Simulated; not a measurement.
# Scaling over cards: PBE with spin-orbit coupling, a 2×2×1 supercell of HfCo (Pm-3m), atoms displaced at random by about 0.04 Å along each cell vector

The runs below are of the program on a node with four NVIDIA GB300 Max-Q cards and 144 Grace (Neoverse V2) cores, one at a time and with no other job on the machine; times are wall-clock times from launch to exit. Times and memory are rounded to two significant figures, and ratios are formed from the unrounded values. A row is a single run, so small differences between rows aren't established. System services beside the runs took up to 5 cores (rounded up). Runs with a thread on every core shared the cores with them. Precision is the program's default, which can work at lower precision in parts of a run. Card memory is the largest of readings taken every 0.4 s, so short peaks can be missed, and it isn't given for runs under about 3 s. It shows what a run took, which needn't be the least that it can run in: the program holds more work at once where threads and free memory allow.

Commands are shown without the flags for output files and display.

| Quantity | Value |
| --- | --- |
| atoms | 8 |
| valence electrons | 172 |
| cell volume | 126.6 Å³ |
| cutoff | 700 eV |
| k mesh | 4×4×8 |
| k points solved | 128 |
| symmetry operations used (translations within a supercell counted) | 1 |
| plane waves at Γ | 5397 |
| dense FFT grid | 60×60×30 |
| bands at the start | 208 |
| spin | spin-orbit |
| first density | superposed atoms |

Input:

```yaml
crystal:
  lattice:
    - [6.326294, 0.000000, 0.000000]
    - [0.000000, 6.326294, 0.000000]
    - [0.000000, 0.000000, 3.163147]
  atoms:
    - { symbol: Hf, position: [-0.003285, 0.001706, 0.004105], spin: 0.3 }
    - { symbol: Co, position: [0.242107, 0.248915, 0.474605], spin: -1.4 }
    - { symbol: Hf, position: [-0.005082, 0.491546, 0.007092], spin: 0.3 }
    - { symbol: Co, position: [0.247246, 0.754400, 0.515610], spin: -1.4 }
    - { symbol: Hf, position: [0.495827, 0.005165, -0.001555], spin: 0.3 }
    - { symbol: Co, position: [0.741433, 0.243908, 0.491112], spin: -1.4 }
    - { symbol: Hf, position: [0.499693, 0.496621, 0.017751], spin: 0.3 }
    - { symbol: Co, position: [0.747993, 0.755610, 0.485211], spin: -1.4 }
kpoints:
  mp_grid: { grid: [4, 4, 8] }
basis: { ecutwfc: 700 }
hamiltonian:
  xc: pbe
magnetization: { noncollinear: true, spin_orbit: true }
scf:
  occupations: { method: gaussian, width: 0.1 }
output: { forces: true }
```

Commands:

```bash
dft run input.yaml --backend cuda --devices 1
dft run input.yaml --backend cuda --devices 2
dft run input.yaml --backend cuda --devices 4
```

```
cards  wall time  speed-up  efficiency  SCF clock  outside it  speed-up on the SCF clock  CPU time  SCF iterations  fullest card (GiB)  threads  the cards share
    1       28 s       1.0       100 %       26 s       1.4 s                        1.0    22 min              25                  72       72                 
    4       12 s       2.3        58 %      7.9 s       4.1 s                        3.3   5.9 min              25                  19     4×36         k points
```

The SCF clock is the program's own. It runs from the start of the first SCF loop to the final result and holds forces, stress, later SCFs and response steps. Outside it lie start-up, exit and the set-up ahead of the first loop, which depends on the cell and the method.

SCF iterations are those that the program logged, summed over all steps and exchange cycles of a run; an SCF made in search of a lower state can go uncounted.

Threads written as a×b are a pools of b host workers, as the log lists them; the log's own count of threads can differ.

Speed-up and efficiency count from the run on 1 card. What limits the scaling wasn't traced. The host workers change with the cards, so the speed-up needn't be that of the cards alone.

The time outside the SCF clock grows with the cards, from 1.4 s on 1 card to 4.1 s on 4 cards, while the SCF clock goes from 26 s to 7.9 s.

Task: What is the wall time on 2 cards?

Result: It took 16 s, a speed-up of 1.7 and an efficiency of 86 %, with 11 min of CPU time. On the SCF clock alone the speed-up is 1.9. Of the wall time 14 s is on the SCF clock and 2.1 s outside. The cards share k points, with 2 pools of 72 host workers by the log's list (its own count of threads can differ).
